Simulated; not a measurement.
Crystal: SrCo2As2.

```
CELL_PARAMETERS angstrom
-1.99076 1.99076 5.72436
1.99076 -1.99076 5.72436
1.99076 1.99076 -5.72436
ATOMIC_POSITIONS crystal
Sr 0.00000 0.00000 0.00000
As 0.64865 0.64865 0.00000
As 0.35135 0.35135 0.00000
Co 0.25000 0.75000 0.50000
Co 0.75000 0.25000 0.50000
```

The cell is a database's computed one.

Alike in all runs: program unnamed; functional PBE; potentials or basis built-in PAW; cutoff 420 eV (not typed: the program's choice for these potentials); k mesh 9 × 9 × 9; occupations fermi-dirac, width 0.05 eV.

The same cell was started in several ways:

| start | free energy over the lowest (meV/atom) | net moment (μB) | site or absolute moments (μB) | gap |
| --- | --- | --- | --- | --- |
| collinear spin, antiferromagnetic start of up to 2 μB | 0.0 | 1.12 | Sr +0.01; As +0.00; Co +0.55 | none (metal or under the smearing width) |
| collinear spin, ferrimagnetic start of up to 2 μB | 0.0 | 1.12 | Sr +0.01; As +0.00; Co +0.55 | none (metal or under the smearing width) |
| no spin polarisation | 13.2 | - | - | none (metal or under the smearing width) |
| collinear spin, ferromagnetic start of up to 2 μB | 0.0 | 1.12 | Sr +0.01; As +0.00; Co +0.55 | none (metal or under the smearing width) |
| collinear spin, random start of up to 1.24 μB | 0.0 | 1.12 | Sr +0.01; As +0.00; Co +0.55 | none (metal or under the smearing width) |

Allowing spin polarisation gains 13 meV/atom. A still lower state may exist.

Caveats: the starting moments weren't kept (some runs).

Run times: 5 timed runs behind this (PBE single point; inputs of 5 atoms) took 12 to 80 s of wall time each (median 53 s), on 2 threads of Intel Xeon Platinum 8259CL (Skylake/Cascade Lake). Launch command: `dft run input.yaml --threads 2 --pin off --max-ram 5632MiB --backend cpu --events-out ev --progress --plain --runs-dir out`. The hosts were shared, so the times are rough. The program was a development build.
